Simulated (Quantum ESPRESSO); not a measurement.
Crystal: PdPt.

```
CELL_PARAMETERS angstrom
1.38340 0.79871 4.56037
-1.38340 0.79871 4.56037
0.00000 -1.59741 4.56037
ATOMIC_POSITIONS crystal
Pt 0.50000 0.50000 0.50000
Pd 0.00000 0.00000 0.00000
```

The cell comes from a database or a generator and needn't be the stable form of this composition.

| Item | Value |
| --- | --- |
| Program | Quantum ESPRESSO 7.5 |
| Task | relaxation of cell and atoms |
| Functional | PBEsol |
| Potentials or basis | GBRV 1.5 PBEsol |
| Cutoff | 612 eV |
| Density cutoff | 4898 eV |
| k mesh | 9 × 9 × 9 |
| Occupations | fermi-dirac, width 0.05 eV |
| Spin | no spin polarisation |

At the start: pressure -6.2 GPa; volume 15.12 Å³/atom.

Problem. How do energy, volume and symmetry change on relaxing?

Solution. Over 6 steps the energy falls by 6.9 meV/atom and the volume is 14.72 Å³/atom (-2.6 %); space group R-3m (No. 166, to 0.05 Å).

Step by step:
| step | energy change (eV) | largest force (eV/Å) | pressure (GPa) | volume (Å³) |
| --- | --- | --- | --- | --- |
| 1 | 0.0000 | 0.0000 | -6.22 | 30.23 |
| 2 | -0.0103 | 0.0000 | -3.39 | 29.86 |
| 3 | -0.0135 | 0.0000 | 0.18 | 29.42 |
| 4 | -0.0136 | 0.0000 | 0.02 | 29.44 |
| 5 | -0.0137 | 0.0000 | -0.11 | 29.45 |
| 6 | -0.0137 | 0.0000 | -0.10 | 29.45 |

Final structure:
```yaml
crystal:
  lattice:
    - [1.37298, 0.79269, 4.50982]
    - [-1.37298, 0.79269, 4.50982]
    - [0.00000, -1.58539, 4.50982]
  atoms:
    - { symbol: Pt, position: [0.50000, 0.50000, 0.50000] }
    - { symbol: Pd, position: [0.00000, 0.00000, 0.00000] }
```

Time and hardware: the PBEsol cell relaxation behind this (2 atoms in its input) took 4 min on 2 MPI ranks of Arm Neoverse V2. The host was shared, so the time is rough.
